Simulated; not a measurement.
Runs of the program on Ga. It takes space group C2/c (No. 15, monoclinic). The conventional cell has a = 2.766 Å, b = 8.053 Å, c = 3.332 Å, α = 90.00°, β = 92.02°, γ = 90.00°. Ga (site symmetry 2) has 8 Ga at 2.69 to 2.92 Å as nearest neighbours. This isn't the form of Ga at room conditions, which is orthorhombic.

```csv
task,level,cell,cutoff (eV),basis error allowed,gap on the mesh (eV),pressure (GPa),V0 of scaled cells (Å³/atom),B0 (GPa),largest force (eV/Å)
equation of state,PBEsol,as given,-,0.0005 eV/atom,-,-,17.93,63,-
single point,PBEsol,"atoms moved at random, drawn with an rms of 0.05 Å",260,0.001 eV/atom,none,-1.9,-,-,0.18
equation of state,r2SCAN,as given,-,0.001 eV/atom,-,-,18.11,(b),-
single point,PBEsol,as given,256,0.001 eV/atom,none,-1.9,-,-,(a)
```

Alike in all rows: potentials or basis all-electron LAPW, scalar-relativistic; no spin polarisation; k mesh 10 × 10 × 8; smearing fermi-dirac 0.05 eV.

Q: Fill in the values left out.

A: (a) 0.20; (b) 64.

Caveats: the cell was scaled at fixed shape and fractional positions, which overstates the stiffness of a crystal with free parameters, most of all of layers and chains (some runs).

A k mesh can miss the band edges, and the runs leave out spin-orbit coupling on Ga.

A gap of «none» marks a metal or a gap under the smearing width.

Wall times with 2 atoms in the input: PBEsol single point (2 runs), 37 to 67 s each on one thread of Arm Neoverse V2; PBEsol equation of state, 5.1 min on one thread of Arm Neoverse V2; r2SCAN equation of state, 6.2 min on one thread of Intel Xeon at 2.7 GHz. Each time covers all that its run computed. The hosts were shared, so the times are rough. The program was a development build.
